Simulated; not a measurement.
**Is this MgO2 structure stable?**

It was relaxed at this level from a Materials Project cell.

Computed with an electronic-structure code, DFT PBE, scalar-relativistic, plane waves, PAW. Settings of the last relaxation (12-atom cell): 420 eV, 6×6×6 k points, Gaussian smearing of 0.02 eV, no spin polarisation.

```yaml
crystal:
  lattice:
    - [4.89515, 0.00000, 0.00000]
    - [0.00000, 4.89515, 0.00000]
    - [0.00000, 0.00000, 4.89515]
  atoms:
    - { symbol: Mg, position: [0.00000, 0.50000, 0.50000] }
    - { symbol: Mg, position: [0.50000, 0.50000, 0.00000] }
    - { symbol: Mg, position: [0.50000, 0.00000, 0.50000] }
    - { symbol: Mg, position: [0.00000, 0.00000, 0.00000] }
    - { symbol: O, position: [0.41150, 0.08850, 0.91150] }
    - { symbol: O, position: [0.08850, 0.91150, 0.41150] }
    - { symbol: O, position: [0.91150, 0.41150, 0.08850] }
    - { symbol: O, position: [0.58850, 0.58850, 0.58850] }
    - { symbol: O, position: [0.41150, 0.41150, 0.41150] }
    - { symbol: O, position: [0.08850, 0.58850, 0.91150] }
    - { symbol: O, position: [0.91150, 0.08850, 0.58850] }
    - { symbol: O, position: [0.58850, 0.91150, 0.08850] }
```

Formation energies are uncorrected and refer to the elements' standard structures at the same level (O₂ as a molecule).

Problem. These tests were run: energy against the elements; phonons at Γ. What do they show?

Solution.

```tsv
test	result
energy against the elements	−1.678 eV/atom
phonons at Γ	lowest optical mode 219 cm⁻¹
```

It fails none of these tests. Competing phases weren't compared here. Phonons away from Γ weren't computed.

The run for the phonons used a 6×6×6 k mesh.

Wall-clock times, where recorded: PBE single point (12 atoms), 14 s; PBE cell relaxation (2 runs, 12 atoms), 67 s to 1.9 min each; PBE phonon run, 19 min. They ran on one thread of Intel Xeon at 2.5 GHz (Skylake/Cascade Lake). Launch command: `dft run input.yaml --threads 1 --pin off --max-ram 2560MiB --backend cpu --events-out ev --progress --plain --runs-dir out`. This isn't a like-for-like benchmark. The hosts were shared, so the times are rough. The program was a development build.
